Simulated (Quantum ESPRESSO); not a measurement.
# ZrC (Fm-3m) in Quantum ESPRESSO: a series of runs, part 2 of 2

Quantum ESPRESSO 7.5. Earlier steps stand in the parts before.

### Step 3. Band structure, PBE

Contents of pw.in:

```
&CONTROL
  calculation = 'scf'
  prefix = 'pwscf'
  outdir = './tmp'
  pseudo_dir = './pseudo'
  tprnfor = .true.
  tstress = .true.
  disk_io = 'low'
/
&SYSTEM
  ibrav = 0
  nat = 2
  ntyp = 2
  ecutwfc = 82
  nbnd = 14
  occupations = 'smearing'
  smearing = 'fd'
  degauss = 0.00367493
/
&ELECTRONS
  conv_thr = 4d-10
  electron_maxstep = 120
  mixing_beta = 0.5
/
ATOMIC_SPECIES
Zr    91.2240 Zr.upf
C     12.0110 C.upf
CELL_PARAMETERS bohr
   0.0000000000    4.4692022847    4.4692022847
   4.4692022847    0.0000000000    4.4692022847
   4.4692022847    4.4692022847    0.0000000000
ATOMIC_POSITIONS bohr
Zr     4.4692022847    4.4692022847    4.4692022847
C      0.0000000000    0.0000000000    0.0000000000
K_POINTS automatic
10 10 10 0 0 0
```

Contents of pp_density.in:

```
&INPUTPP
  prefix = 'pwscf'
  outdir = './tmp'
  filplot = 'density.dat'
  plot_num = 0
/
&PLOT
  nfile = 1
  filepp(1) = 'density.dat'
  iflag = 3
  output_format = 6
  fileout = 'density.cube'
/
```

Contents of pp_potential.in:

```
&INPUTPP
  prefix = 'pwscf'
  outdir = './tmp'
  filplot = 'potential.dat'
  plot_num = 11
/
&PLOT
  nfile = 1
  filepp(1) = 'potential.dat'
  iflag = 3
  output_format = 6
  fileout = 'potential.cube'
/
```

Contents of pp_elf.in:

```
&INPUTPP
  prefix = 'pwscf'
  outdir = './tmp'
  filplot = 'elf.dat'
  plot_num = 8
/
&PLOT
  nfile = 1
  filepp(1) = 'elf.dat'
  iflag = 3
  output_format = 6
  fileout = 'elf.cube'
/
```

Contents of bands.in:

```
&CONTROL
  calculation = 'bands'
  prefix = 'pwscf'
  outdir = './tmp'
  pseudo_dir = './pseudo'
  disk_io = 'low'
  verbosity = 'high'
/
&SYSTEM
  ibrav = 0
  nat = 2
  ntyp = 2
  ecutwfc = 82
  nbnd = 14
  occupations = 'smearing'
  smearing = 'fd'
  degauss = 0.00367493
/
&ELECTRONS
  conv_thr = 1d-08
  electron_maxstep = 120
  mixing_beta = 0.5
  diago_full_acc = .true.
/
ATOMIC_SPECIES
Zr    91.2240 Zr.upf
C     12.0110 C.upf
CELL_PARAMETERS bohr
   0.0000000000    4.4692022847    4.4692022847
   4.4692022847    0.0000000000    4.4692022847
   4.4692022847    4.4692022847    0.0000000000
ATOMIC_POSITIONS bohr
Zr     4.4692022847    4.4692022847    4.4692022847
C      0.0000000000    0.0000000000    0.0000000000
K_POINTS crystal
60
 0.0000000000  0.0000000000  0.0000000000 1
 0.0625000000  0.0000000000  0.0625000000 1
 0.1250000000  0.0000000000  0.1250000000 1
 0.1875000000  0.0000000000  0.1875000000 1
 0.2500000000  0.0000000000  0.2500000000 1
 0.3125000000  0.0000000000  0.3125000000 1
 0.3750000000  0.0000000000  0.3750000000 1
 0.4375000000  0.0000000000  0.4375000000 1
 0.5000000000  0.0000000000  0.5000000000 1
 0.5000000000  0.0625000000  0.5625000000 1
 0.5000000000  0.1250000000  0.6250000000 1
 0.5000000000  0.1875000000  0.6875000000 1
 0.5000000000  0.2500000000  0.7500000000 1
 0.4375000000  0.3125000000  0.7500000000 1
 0.3750000000  0.3750000000  0.7500000000 1
 0.3375000000  0.3375000000  0.6750000000 1
 0.3000000000  0.3000000000  0.6000000000 1
 0.2625000000  0.2625000000  0.5250000000 1
 0.2250000000  0.2250000000  0.4500000000 1
 0.1875000000  0.1875000000  0.3750000000 1
 0.1500000000  0.1500000000  0.3000000000 1
 0.1125000000  0.1125000000  0.2250000000 1
 0.0750000000  0.0750000000  0.1500000000 1
 0.0375000000  0.0375000000  0.0750000000 1
 0.0000000000  0.0000000000  0.0000000000 1
 0.0625000000  0.0625000000  0.0625000000 1
 0.1250000000  0.1250000000  0.1250000000 1
 0.1875000000  0.1875000000  0.1875000000 1
 0.2500000000  0.2500000000  0.2500000000 1
 0.3125000000  0.3125000000  0.3125000000 1
 0.3750000000  0.3750000000  0.3750000000 1
 0.4375000000  0.4375000000  0.4375000000 1
 0.5000000000  0.5000000000  0.5000000000 1
 0.5250000000  0.4500000000  0.5250000000 1
 0.5500000000  0.4000000000  0.5500000000 1
 0.5750000000  0.3500000000  0.5750000000 1
 0.6000000000  0.3000000000  0.6000000000 1
 0.6250000000  0.2500000000  0.6250000000 1
 0.5833333333  0.2500000000  0.6666666667 1
 0.5416666667  0.2500000000  0.7083333333 1
 0.5000000000  0.2500000000  0.7500000000 1
 0.5000000000  0.2857142857  0.7142857143 1
 0.5000000000  0.3214285714  0.6785714286 1
 0.5000000000  0.3571428571  0.6428571429 1
 0.5000000000  0.3928571429  0.6071428571 1
 0.5000000000  0.4285714286  0.5714285714 1
 0.5000000000  0.4642857143  0.5357142857 1
 0.5000000000  0.5000000000  0.5000000000 1
 0.4821428571  0.4821428571  0.5357142857 1
 0.4642857143  0.4642857143  0.5714285714 1
 0.4464285714  0.4464285714  0.6071428571 1
 0.4285714286  0.4285714286  0.6428571429 1
 0.4107142857  0.4107142857  0.6785714286 1
 0.3928571429  0.3928571429  0.7142857143 1
 0.3750000000  0.3750000000  0.7500000000 1
 0.6250000000  0.2500000000  0.6250000000 1
 0.5937500000  0.1875000000  0.5937500000 1
 0.5625000000  0.1250000000  0.5625000000 1
 0.5312500000  0.0625000000  0.5312500000 1
 0.5000000000  0.0000000000  0.5000000000 1
```

Potentials or basis: PseudoDojo 0.4.1 SR PBE standard.

On the command line:

```bash
OMP_NUM_THREADS=1 pw.x -in pw.in > pw.out
OMP_NUM_THREADS=1 pp.x -in pp_density.in > pp_density.out
OMP_NUM_THREADS=1 pp.x -in pp_potential.in > pp_potential.out
OMP_NUM_THREADS=1 pp.x -in pp_elf.in > pp_elf.out
OMP_NUM_THREADS=1 pw.x -in bands.in > bands.out
```

It converged, with:

* Free energy: -1543.0991 eV
* Pressure: -2.8 GPa
* Band gap on the k mesh: none (metal or under the smearing width)

Levels at the corners of the path, in eV from the Fermi level:
```
point  band 5  band 6  band 7  band 8  band 9  band 10  band 11  band 12
    Γ  -11.26    0.93    0.93    0.93    1.07     1.07     1.07     2.75
    X  -10.08   -2.11   -1.71    0.03    0.03     4.34     5.51     5.51
    W   -9.42   -2.61   -2.35   -2.35    3.22     3.22     5.52     6.87
    K   -9.48   -3.02   -2.31   -1.56    1.48     4.76     5.26     7.18
    Γ  -11.26    0.93    0.93    0.93    1.07     1.07     1.07     2.75
    L   -8.27   -5.24   -2.89   -2.89    4.38     4.38     5.19     6.47
    U   -9.48   -3.02   -2.31   -1.56    1.48     4.76     5.26     7.18
    W   -9.42   -2.61   -2.35   -2.35    3.22     3.22     5.52     6.87
    L   -8.27   -5.24   -2.89   -2.89    4.38     4.38     5.19     6.47
    K   -9.48   -3.02   -2.31   -1.56    1.48     4.76     5.26     7.18
    U   -9.48   -3.02   -2.31   -1.56    1.48     4.76     5.26     7.18
    X  -10.08   -2.11   -1.71    0.03    0.03     4.34     5.51     5.51
```
